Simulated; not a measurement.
Crystal: BaMg2P2.

```
CELL_PARAMETERS angstrom
4.37428 0.00000 0.00000
-2.18714 3.78824 0.00000
0.00000 0.00000 7.62669
ATOMIC_POSITIONS crystal
Ba 0.00000 0.00000 0.00000
P 0.33333 0.66667 0.27875
P 0.66667 0.33333 0.72125
Mg 0.33333 0.66667 0.62186
Mg 0.66667 0.33333 0.37814
```

The cell comes from a database or a generator and needn't be the stable form of this composition.

- Program: an electronic-structure code
- Task: single point
- Functional: PBE
- Potentials or basis: built-in PAW
- Cutoff: 420 eV (not typed: the program's choice for these potentials)
- k mesh: 7 × 7 × 4
- Occupations: fermi-dirac, width 0.05 eV
- Spin: no spin polarisation

On this cell: pressure 0.1 GPa; largest force 0.179 eV/Å; band gap on the k mesh 1.22 eV, indirect (least direct gap 1.83 eV).

The same run follows on a disturbed copy (atoms moved at random, drawn with an rms of 0.05 Å):

```
CELL_PARAMETERS angstrom
4.37428 0.00000 0.00000
-2.18714 3.78824 0.00000
0.00000 0.00000 7.62669
ATOMIC_POSITIONS crystal
Ba 0.00270 0.00255 0.99781
P 0.33473 0.65405 0.28116
P 0.66930 0.32610 0.71619
Mg 0.32109 0.67713 0.62923
Mg 0.66854 0.34065 0.37724
```

What does the disturbed cell give?

The energy moves by +14.7 meV/atom; pressure 0.4 GPa; largest force 0.705 eV/Å; band gap on the k mesh 1.13 eV, indirect (least direct gap 1.77 eV).

Forces in eV/Å, atoms in the order of the input:
```
Ba   0.010 -0.060  0.193
P   -0.230  0.321 -0.282
P   -0.354  0.265  0.549
Mg   0.432 -0.267 -0.358
Mg   0.142 -0.259 -0.102
```

Stress tensor (GPa, compression positive):
```
 0.44  0.19  0.04
 0.19  0.46 -0.03
 0.04 -0.03  0.29
```

Caveats: odd divisions of the mesh miss points on the zone boundary, where band edges often lie, so the gap on the mesh can be too wide; spin-orbit coupling is left out, which moves the levels of the heavy elements.

A k mesh can miss the band edges.

Of two timed runs behind this (PBE single point; inputs of 5 atoms), the shorter took 4.1 s of wall time and the longer 17 s, on 2 threads of Arm Neoverse V1. Launch command: `dft run input.yaml --threads 2 --pin off --max-ram 5120MiB --backend cpu --events-out ev --progress --plain --runs-dir out`. The hosts were shared, and the program was a development build.
